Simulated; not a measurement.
Crystal: Ta.

```
CELL_PARAMETERS angstrom
-1.65128 1.65128 1.65128
1.65128 -1.65128 1.65128
1.65128 1.65128 -1.65128
ATOMIC_POSITIONS crystal
Ta 0.00000 0.00000 0.00000
```

- Program: an electronic-structure code
- Task: relaxation of cell and atoms
- Functional: RPBE
- Dispersion: D3(BJ)
- Potentials or basis: built-in PAW
- Cutoff: 420 eV (not typed: the program's choice for these potentials)
- k mesh: 11 × 11 × 11
- Occupations: fermi-dirac, width 0.05 eV
- Spin: no spin polarisation

At the start: volume 18.01 Å³/atom.

Question: How do energy, volume and symmetry change on relaxing?

Answer: It ends after 7 steps and the volume is 15.15 Å³/atom (-15.9 %); space group Im-3m (No. 229, to 0.05 Å).

Step by step:
```tsv
step	energy change (eV)	largest force (eV/Å)	volume (Å³)
1	0.0000	0.0000	18.01
2	-0.3847	0.0000	15.50
3	-0.3918	0.0000	15.06
4	-0.3923	0.0000	15.15
5	-0.3915	0.0000	15.15
6	-0.3915	0.0000	15.15
7	-0.3915	0.0000	15.15
```

Final structure:
```yaml
crystal:
  lattice:
    - [-1.55874, 1.55874, 1.55874]
    - [1.55874, -1.55874, 1.55874]
    - [1.55874, 1.55874, -1.55874]
  atoms:
    - { symbol: Ta, position: [0.00000, 0.00000, 0.00000] }
```

Caveat: the volume moved by over 15 %; the plane-wave basis is chosen anew once the cell has moved, so the energies of steps on either side of that aren't comparable; the volume moved by -16 % from the deposited cell, more than functionals usually miss; pairwise dispersion overbinds metals, which lowers pressure and volume; the PAW data sets come from PBE, with cores solved anew for the run's functional, which leaves a small shift of forces and pressure.

Timing: the RPBE+D3(BJ) cell relaxation behind this needed 3.9 s of wall time on 2 threads of Intel Xeon at 2.7 GHz, with a peak memory of 0.31 GiB. Launch command: `dft run input.yaml --threads 2 --pin off --max-ram 5632MiB --backend cpu --events-out ev --progress --plain --runs-dir out`. The host was shared, and the program was a development build.
